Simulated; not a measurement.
**Cs2NaYF6, a database entry at a rescaled volume**

```
CELL_PARAMETERS angstrom
0.00000 4.58890 4.58890
4.58890 0.00000 4.58890
4.58890 4.58890 0.00000
ATOMIC_POSITIONS crystal
F 0.75000 0.25000 0.25000
F 0.25000 0.75000 0.25000
F 0.25000 0.75000 0.75000
F 0.75000 0.25000 0.75000
F 0.25000 0.25000 0.75000
F 0.75000 0.75000 0.25000
Y 0.00000 0.00000 0.00000
Cs 0.25000 0.25000 0.25000
Cs 0.75000 0.75000 0.75000
Na 0.50000 0.50000 0.50000
```

The numbers come from plane-wave PAW DFT: r2SCAN, no spin polarisation, 500 eV, 5×5×5 Γ-centred k points, fermi-dirac occupations (width 0.1 eV). Nothing was relaxed.

Give the Bader charges.

Bader charges in e: Cs +0.91, Na +0.91, Y +2.37, F -0.85. In the mean Y gives up most and F takes most.

What does the stress say?

The pressure is -4.7 GPa (compression positive), so with the atoms held at these fractions the cell would first shrink; the forces are large, so a full relaxation may end otherwise.

Metal or insulator? Give the gap.

The gap is 7.64 eV, direct at the points sampled. A semilocal functional usually gives too small a gap.

Where is the largest force?

The largest is on F2 (and as large on other atoms): 1.30 eV/Å, components (0.00, -1.30, 0.00). It makes 0° with the line to a nearest neighbour, Y7 at 2.29 Å, pointing towards it.

What is the character of the valence top and the conduction bottom?

Within 0.7 eV of the edges, the states project mainly on F p (95 %) below the gap and on Y d (83 %) above it.

Origin: a database entry at a rescaled volume.

Timing: the run behind this (10 atoms in its input) took 70 s (wall time) on one thread (processor not recorded). The program was a development build.
